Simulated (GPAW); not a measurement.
# AlPt (Pm-3m) in GPAW: convergence with k mesh

Aim: find how far k mesh must go before the results for AlPt settle, at PBE. This setting moves, with any that are tied to it; all else stays.

Everything below comes from runs of GPAW 26.7.0. Logs are shortened: lines on timing, memory, paths and dates and some standing lists are left out, and cuts for length are marked. The log counts tension as positive stress, the text compression.

## 1. Starting point

The structure is cubic, space group Pm-3m (No. 221). The conventional cell has a = 3.092 Å, b = 3.092 Å, c = 3.092 Å, α = 90.00°, β = 90.00°, γ = 90.00°. Pt (site symmetry m-3m) has 8 Al at 2.68 Å as nearest neighbours. Al (site symmetry m-3m) has 8 Pt at 2.68 Å as nearest neighbours.

Measurements of this composition are mostly on another form, of space group No. 198.

## 2. With k mesh 2 × 2 × 2

File run.py:

```python
from ase.dft.bandgap import bandgap
from ase.io import read, write
from ase.units import GPa
from gpaw import GPAW, PW

atoms = read('AlPt.xyz')

calc = GPAW(mode=PW(600),
            xc='PBE',
            kpts={'size': (2, 2, 2), 'gamma': True},
            occupations={'name': 'fermi-dirac', 'width': 0.05},
            nbands=20,
            convergence={'density': 1e-05, 'energy': 1e-05},
            maxiter=100,
            txt='gpaw.txt')
atoms.calc = calc
energy = atoms.get_potential_energy()
forces = atoms.get_forces()
stress = atoms.get_stress()
calc.write('gs.gpw')
write('result.traj', atoms)
print(f'Energy: {energy:.6f} eV')
print('Forces (eV/A):')
print(forces.round(4))
print('Stress (GPa):', (stress / GPa).round(3))
print('Fermi level:', round(calc.get_fermi_level(), 4), 'eV')
print(f'Gap: {bandgap(calc)[0]:.4f} eV, direct: {bandgap(calc, direct=True)[0]:.4f} eV')
```

File AlPt.xyz:

```xyz
2
Lattice="3.0915460000 0.0000000000 0.0000000000 0.0000000000 3.0915460000 0.0000000000 0.0000000000 0.0000000000 3.0915460000" Properties=species:S:1:pos:R:3 pbc="T T T"
Pt     1.5457730000      1.5457730000      1.5457730000
Al     0.0000000000      0.0000000000      0.0000000000
```

Potentials or basis: GPAW PAW data sets (gpaw-data 1.2.1), pw.

Command:

```console
$ OMP_NUM_THREADS=1 python run.py
```

gpaw.txt:

```text
__  _  _
 | _ |_)|_||  |
 |__||  | ||/\| - 26.7.0

Input parameters:
  mode=PW(ecut=600.0),
  convergence={'density': 1e-05, 'energy': 1e-05},
  kpts=MonkhorstPack(size=(2, 2, 2), gamma=True),
  maxiter=100,
  nbands=20,
  occupations=Occupations(name='fermi-dirac', width=0.05),
  xc=XC(name='PBE')

Diagonalizing LCAO Hamiltonian
Converting LCAO to pw mode
   .-------.
  /|       |
 * |       |
 | |  Pt   |
 | .-------.
 |/       /
 Al------*

Atoms  # Å, Bohr magnetons
|   | symbol |        x |        y |        z |    initial magnetic moments |
|---|--------|----------|----------|----------|-----------------------------|
| 0 |     Pt | 1.545773 | 1.545773 | 1.545773 | ( 0.0000,  0.0000,  0.0000) |
| 1 |     Al | 0.000000 | 0.000000 | 0.000000 | ( 0.0000,  0.0000,  0.0000) |

Unit cell  # Å
| periodic |        x |        y |        z |  lengths |    angles |
|----------|----------|----------|----------|----------|-----------|
|      yes | 3.091546 | 0.000000 | 0.000000 | 3.091546 | 90.000000 |
|      yes | 0.000000 | 3.091546 | 0.000000 | 3.091546 | 90.000000 |
|      yes | 0.000000 | 0.000000 | 3.091546 | 3.091546 | 90.000000 |

Number of symmetries: 48
Symmetry operations  # r_c * U_cc + t_c -> r_c
|    | kind |            matrix            |
|----|------|------------------------------|
|  0 |  E   |  1, 0, 0,  0, 1, 0,  0, 0, 1 |
|  1 |  σ   |  1, 0, 0,  0, 1, 0,  0, 0,-1 |
|  2 |  σ   |  1, 0, 0,  0, 0, 1,  0, 1, 0 |
|  3 |  C4  |  1, 0, 0,  0, 0, 1,  0,-1, 0 |
|  4 |  C4  |  1, 0, 0,  0, 0,-1,  0, 1, 0 |
|  5 |  σ   |  1, 0, 0,  0, 0,-1,  0,-1, 0 |
|  6 |  σ   |  1, 0, 0,  0,-1, 0,  0, 0, 1 |
|  7 |  C2  |  1, 0, 0,  0,-1, 0,  0, 0,-1 |
|  8 |  σ   |  0, 1, 0,  1, 0, 0,  0, 0, 1 |
|  9 |  C2  |  0, 1, 0,  1, 0, 0,  0, 0,-1 |
| 10 |  C3  |  0, 1, 0,  0, 0, 1,  1, 0, 0 |
| 11 |  S6  |  0, 1, 0,  0, 0, 1, -1, 0, 0 |
| 12 |  S6  |  0, 1, 0,  0, 0,-1,  1, 0, 0 |
| 13 |  C3  |  0, 1, 0,  0, 0,-1, -1, 0, 0 |
| 14 |  C4  |  0, 1, 0, -1, 0, 0,  0, 0, 1 |
| 15 |  S4  |  0, 1, 0, -1, 0, 0,  0, 0,-1 |
| 16 |  C3  |  0, 0, 1,  1, 0, 0,  0, 1, 0 |
| 17 |  S6  |  0, 0, 1,  1, 0, 0,  0,-1, 0 |
| 18 |  σ   |  0, 0, 1,  0, 1, 0,  1, 0, 0 |
| 19 |  C4  |  0, 0, 1,  0, 1, 0, -1, 0, 0 |
| 20 |  C2  |  0, 0, 1,  0,-1, 0,  1, 0, 0 |
| 21 |  S4  |  0, 0, 1,  0,-1, 0, -1, 0, 0 |
| 22 |  S6  |  0, 0, 1, -1, 0, 0,  0, 1, 0 |
| 23 |  C3  |  0, 0, 1, -1, 0, 0,  0,-1, 0 |
| 24 |  S6  |  0, 0,-1,  1, 0, 0,  0, 1, 0 |
| 25 |  C3  |  0, 0,-1,  1, 0, 0,  0,-1, 0 |
| 26 |  C4  |  0, 0,-1,  0, 1, 0,  1, 0, 0 |
| 27 |  σ   |  0, 0,-1,  0, 1, 0, -1, 0, 0 |
| 28 |  S4  |  0, 0,-1,  0,-1, 0,  1, 0, 0 |
| 29 |  C2  |  0, 0,-1,  0,-1, 0, -1, 0, 0 |
| 30 |  C3  |  0, 0,-1, -1, 0, 0,  0, 1, 0 |
| 31 |  S6  |  0, 0,-1, -1, 0, 0,  0,-1, 0 |
| 32 |  C4  |  0,-1, 0,  1, 0, 0,  0, 0, 1 |
| 33 |  S4  |  0,-1, 0,  1, 0, 0,  0, 0,-1 |
| 34 |  S6  |  0,-1, 0,  0, 0, 1,  1, 0, 0 |
| 35 |  C3  |  0,-1, 0,  0, 0, 1, -1, 0, 0 |
| 36 |  C3  |  0,-1, 0,  0, 0,-1,  1, 0, 0 |
| 37 |  S6  |  0,-1, 0,  0, 0,-1, -1, 0, 0 |
| 38 |  σ   |  0,-1, 0, -1, 0, 0,  0, 0, 1 |
| 39 |  C2  |  0,-1, 0, -1, 0, 0,  0, 0,-1 |
| 40 |  σ   | -1, 0, 0,  0, 1, 0,  0, 0, 1 |
| 41 |  C2  | -1, 0, 0,  0, 1, 0,  0, 0,-1 |
| 42 |  C2  | -1, 0, 0,  0, 0, 1,  0, 1, 0 |
| 43 |  S4  | -1, 0, 0,  0, 0, 1,  0,-1, 0 |
| 44 |  S4  | -1, 0, 0,  0, 0,-1,  0, 1, 0 |
| 45 |  C2  | -1, 0, 0,  0, 0,-1,  0,-1, 0 |
| 46 |  C2  | -1, 0, 0,  0,-1, 0,  0, 0, 1 |
| 47 |  i   | -1, 0, 0,  0,-1, 0,  0, 0,-1 |

BZ-sampling:
  Number of BZ points: 8
  Number of IBZ points: 4

  Monkhorst-Pack size: [2, 2, 2]
  Monkhorst-Pack shift: [0.25, 0.25, 0.25]

K-points  # in reciprocal-cell coordinates
|   |                                coordinates |     weight |
|---|--------------------------------------------|------------|
| 0 | (  0.00000000,   0.00000000,   0.00000000) | 0.12500000 |
| 1 | (  0.50000000,   0.00000000,   0.00000000) | 0.37500000 |
| 2 | (  0.50000000,   0.50000000,   0.00000000) | 0.37500000 |
| 3 | (  0.50000000,   0.50000000,   0.50000000) | 0.12500000 |

Plane wave coefficients: 1021
Cutoff: 600.0 eV

Spin-components: 1 (collinear spins)
Bands:           20
Projectors:      11
Spin-degeneracy: 2
Datatype:        complex128

Parallelization:
  kpt:    1
  domain: 1
  band:   1

Density:
  Valence electrons: 19.0
  Components: 1
  Grid points: [18 18 18]
  Charge: 0.0  # |e|

Potential:
  Grid points: [18 18 18]

species:
  Pt:
    name:    Platinum
    Z:       78.0
    valence: 16
    core:    62
    charge:  0.0  # [|e|]
    compensation charges:
      type: gauss
      rc: 0.41  # [Å]
      lmax: 2
    cutoffs:
      filter: 2.26  # [Å]
      core: 2.26  # [Å]
    projectors
    | kind |    occ | energy [eV] | rcut [Å] |
    |------|--------|-------------|----------|
    |   6s |  1.000 |      -5.628 |    1.307 |
    |   5p |  6.000 |     -56.051 |    1.371 |
    |   6p |  0.000 |      -0.845 |    1.371 |
    |   5d |  9.000 |      -6.153 |    1.307 |
    |    s |        |      21.583 |    1.307 |
    |    d |        |      21.058 |    1.307 |

    Using partial waves for Pt as LCAO basis

  Al:
    name:    Aluminium
    Z:       13.0
    valence: 3
    core:    10
    charge:  0.0  # [|e|]
    compensation charges:
      type: gauss
      rc: 0.34  # [Å]
      lmax: 2
    cutoffs:
      filter: 1.91  # [Å]
      core: 2.36  # [Å]
    projectors
    | kind |    occ | energy [eV] | rcut [Å] |
    |------|--------|-------------|----------|
    |   3s |  2.000 |      -7.753 |    1.085 |
    |   3p |  1.000 |      -2.712 |    1.085 |
    |    s |        |      19.459 |    1.085 |
    |    p |        |      24.499 |    1.085 |
    |    d |        |       0.000 |    1.085 |

    Using partial waves for Al as LCAO basis

Reference energy: -506978.786032  # eV

eigensolver:
  PPCG
  Converge bands: occupied
  niter=2

density mixing:
  MSR1-Mixer
  Pratt-step length: 0.05
  Maximum mixing coefficient: 0.75
  Old densities: 10
  SVD Regularization: 0.005
  Good broyden scale: 1.0
  Trust region scale: 1.0
  Backstep threshold: 4.0
  History deletion threshold: 6.0
  Fourier metric: weight=20.0, sigma=0.015

occupation numbers:
  Fermi-Dirac:
    width: 0.0500  # eV

poisson solver:
  ecut: 4800.0  # eV

xc functional:
  name: PBE with 2 nearest neighbor stencil

convergence criteria:
- Maximum integral of absolute [dens]ity change: 1e-05 electrons / valence electron
- Maximum [total energy] change in last 3 cyles: 1e-05 eV / valence electron
- Maximum integral of absolute [eigenst]ate change: 4e-08 eV^2 / valence electron
maximum number of iterations: 100

SCF iterations
|iter     | |      energy | eigst |  dens |
|---------|-|-------------|-------|-------|
|iter:   1| |  -11.584791 | +0.34 |       |
|iter:   2| |  -11.493991 | -2.49 | -1.19 |
|iter:   3| |  -11.218555 | -1.92 | -1.24 |
|iter:   4| |  -11.218823 | -3.27 | -1.88 |
|iter:   5| |  -11.220626 | -3.35 | -2.19 |
|iter:   6| |  -11.220790 | -4.81 | -2.97 |
|iter:   7| |  -11.220796c| -6.54 | -3.90 |
|iter:   8| |  -11.220796c| -7.62c| -4.40 |
|iter:   9| |  -11.220796c| -7.69c| -5.13c|

Converged in 9 steps
Energy contributions relative to reference atoms: (reference = -506978.786032)

Energy contributions:
  Kinetic:           9.964173
  Coulomb:          -8.296755
  Zero:             -0.576869
  External:          0.000000
  Xc:              -12.299395
  Entropy:          -0.023902
  Spinorbit:         0.000000
  ----------------------------
  Free energy:     -11.232747
  Extrapolated:    -11.220796

dipole moment: (-5.273461, -5.273461, -5.273461)  # |e|*Ang

Fermi level: 9.915
Eigenvalues  # (at kpt = [0.000, 0.000, 0.000])
| band index |      eig [eV] | occ [0-2] |
|------------|---------------|-----------|
|          0 |       -42.234 |     2.000 |
|          1 |       -42.234 |     2.000 |
|          2 |       -42.234 |     2.000 |
|          3 |        -0.771 |     2.000 |
|          4 |         5.207 |     2.000 |
|          5 |         5.207 |     2.000 |
[... 9 lines left out ...]
|         15 |        28.821 |     0.000 |
|         16 |        28.821 |     0.000 |
|        ... |               |           |
|         19 |        29.993 |     0.000 |

No gap
No difference between direct/indirect transitions

Forces  # eV/Ang
|        x |        y |        z |
|----------|----------|----------|
| -0.00000 | -0.00000 | -0.00000 |  # Pt   0
|  0.00000 | -0.00000 |  0.00000 |  # Al   1

Stress tensor  # eV/Ang^3
|         x |         y |         z |
|-----------|-----------|-----------|
| -0.060813 |  0.000000 |  0.000000 |
|  0.000000 | -0.060813 |  0.000000 |
|  0.000000 |  0.000000 | -0.060813 |

# Writing to gs.gpw (mode='')
```

Run time: 3 s. Hardware: 1 thread of Arm Neoverse V2, shared host; peak memory 0.13 GiB.

Results:

| Item | Value |
| --- | --- |
| Free energy | -11.2327 eV |
| Pressure | 9.7 GPa |
| Band gap on the k mesh | none (metal or under the smearing width) |

## 3. With k mesh 3 × 3 × 3

run.py, as its differences from that of step 2:

```diff
@@ -9,3 +9,3 @@
             xc='PBE',
-            kpts={'size': (2, 2, 2), 'gamma': True},
+            kpts={'size': (3, 3, 3), 'gamma': True},
             occupations={'name': 'fermi-dirac', 'width': 0.05},
```

AlPt.xyz is that of step 2.

Potentials or basis: GPAW PAW data sets (gpaw-data 1.2.1), pw.

Command:

```console
$ OMP_NUM_THREADS=1 python run.py
```

It took 3.4 s on 1 thread of Arm Neoverse V2, shared host; peak memory 0.13 GiB.

What came out:

```
Free energy            : -12.0226 eV
Pressure               : -1.6 GPa
Band gap on the k mesh : none (metal or under the smearing width)
```

## 4. With k mesh 4 × 4 × 4

run.py, as its differences from that of step 3:

```diff
@@ -9,3 +9,3 @@
             xc='PBE',
-            kpts={'size': (3, 3, 3), 'gamma': True},
+            kpts={'size': (4, 4, 4), 'gamma': True},
             occupations={'name': 'fermi-dirac', 'width': 0.05},
```

AlPt.xyz is that of step 3.

Command:

```console
$ OMP_NUM_THREADS=1 python run.py
```

Run time: 5.1 s. Hardware: 1 thread of Arm Neoverse V2, shared host; peak memory 0.13 GiB.

What came out:

| Quantity | Value |
| --- | --- |
| Free energy | -11.9642 eV |
| Pressure | 0.3 GPa |
| Band gap on the k mesh | none (metal or under the smearing width) |

## 5. With k mesh 5 × 5 × 5

run.py, as its differences from that of step 4:

```diff
@@ -9,3 +9,3 @@
             xc='PBE',
-            kpts={'size': (4, 4, 4), 'gamma': True},
+            kpts={'size': (5, 5, 5), 'gamma': True},
             occupations={'name': 'fermi-dirac', 'width': 0.05},
```

AlPt.xyz is that of step 4.

Command:

```console
$ OMP_NUM_THREADS=1 python run.py
```

It took 5.3 s on 1 thread of Arm Neoverse V2, shared host; peak memory 0.13 GiB.

The run converged. Its results:

| Item | Value |
| --- | --- |
| Free energy | -11.9742 eV |
| Pressure | 0.8 GPa |
| Band gap on the k mesh | none (metal or under the smearing width) |

## 6. With k mesh 6 × 6 × 6

run.py, as its differences from that of step 5:

```diff
@@ -9,3 +9,3 @@
             xc='PBE',
-            kpts={'size': (5, 5, 5), 'gamma': True},
+            kpts={'size': (6, 6, 6), 'gamma': True},
             occupations={'name': 'fermi-dirac', 'width': 0.05},
```

AlPt.xyz is that of step 5.

Potentials or basis: GPAW PAW data sets (gpaw-data 1.2.1), pw.

Command:

```console
$ OMP_NUM_THREADS=1 python run.py
```

Wall time 8.5 s (1 thread of Arm Neoverse V2, shared host); peak memory 0.13 GiB.

The run converged. Its results:

```yaml
Free_energy: -11.9716 eV
Pressure: 0.5 GPa
Band_gap_on_the_k_mesh: none (metal or under the smearing width)
```

## 7. With k mesh 7 × 7 × 7

run.py, as its differences from that of step 6:

```diff
@@ -9,3 +9,3 @@
             xc='PBE',
-            kpts={'size': (6, 6, 6), 'gamma': True},
+            kpts={'size': (7, 7, 7), 'gamma': True},
             occupations={'name': 'fermi-dirac', 'width': 0.05},
```

AlPt.xyz is that of step 6.

Command:

```console
$ OMP_NUM_THREADS=1 python run.py
```

It took 8.5 s on 1 thread of Arm Neoverse V2, shared host; peak memory 0.13 GiB.

It converged, with:

- Free energy: -12.0050 eV
- Pressure: 0.1 GPa
- Band gap on the k mesh: none (metal or under the smearing width)

## 8. With k mesh 8 × 8 × 8

run.py, as its differences from that of step 7:

```diff
@@ -9,3 +9,3 @@
             xc='PBE',
-            kpts={'size': (7, 7, 7), 'gamma': True},
+            kpts={'size': (8, 8, 8), 'gamma': True},
             occupations={'name': 'fermi-dirac', 'width': 0.05},
```

AlPt.xyz is that of step 7.

Command:

```console
$ OMP_NUM_THREADS=1 python run.py
```

It took 13 s on 1 thread of Arm Neoverse V2, shared host; peak memory 0.14 GiB.

Results (log left out):

```yaml
Free_energy: -11.9812 eV
Pressure: 0.2 GPa
Band_gap_on_the_k_mesh: none (metal or under the smearing width)
```

## 9. With k mesh 9 × 9 × 9

run.py, as its differences from that of step 8:

```diff
@@ -9,3 +9,3 @@
             xc='PBE',
-            kpts={'size': (8, 8, 8), 'gamma': True},
+            kpts={'size': (9, 9, 9), 'gamma': True},
             occupations={'name': 'fermi-dirac', 'width': 0.05},
```

AlPt.xyz is that of step 8.

Potentials or basis: GPAW PAW data sets (gpaw-data 1.2.1), pw.

Command:

```console
$ OMP_NUM_THREADS=1 python run.py
```

Run time: 13 s. Hardware: 1 thread of Arm Neoverse V2, shared host; peak memory 0.14 GiB.

Results (log left out):

| Item | Value |
| --- | --- |
| Free energy | -11.9848 eV |
| Pressure | 0.2 GPa |
| Band gap on the k mesh | none (metal or under the smearing width) |

## 10. With k mesh 11 × 11 × 11

run.py, as its differences from that of step 9:

```diff
@@ -9,3 +9,3 @@
             xc='PBE',
-            kpts={'size': (9, 9, 9), 'gamma': True},
+            kpts={'size': (11, 11, 11), 'gamma': True},
             occupations={'name': 'fermi-dirac', 'width': 0.05},
```

AlPt.xyz is that of step 9.

Command:

```console
$ OMP_NUM_THREADS=1 python run.py
```

It took 20 s on 1 thread of Arm Neoverse V2, shared host; peak memory 0.15 GiB.

Results (log left out):

```
Free energy            : -11.9845 eV
Pressure               : 0.3 GPa
Band gap on the k mesh : none (metal or under the smearing width)
```

## 11. The series at a glance

```csv
k mesh,"energy less the tightest run, at zero smearing (meV/atom)",pressure (GPa),SCF cycles,CPU time (s),peak memory (GiB)
2 × 2 × 2,380.41,9.74,9,3,0.13
3 × 3 × 3,-13.13,-1.55,10,3.4,0.13
4 × 4 × 4,11.38,0.30,10,5.1,0.13
5 × 5 × 5,5.90,0.82,10,5.3,0.13
6 × 6 × 6,7.01,0.53,10,8.5,0.13
7 × 7 × 7,-10.75,0.06,10,8.5,0.13
8 × 8 × 8,2.52,0.19,10,13,0.14
9 × 9 × 9,0.24,0.23,10,13,0.14
11 × 11 × 11,0.00,0.29,10,20,0.15
```

Against the tightest run, the energy stays within 1 meV/atom from 9 × 9 × 9 on; the pressure stays within 0.1 GPa from 8 × 8 × 8 on. Meshes of other sizes hit other points, so gaps and Fermi surfaces needn't settle smoothly. The tightest run that finished is the yardstick and may itself not be fully converged.
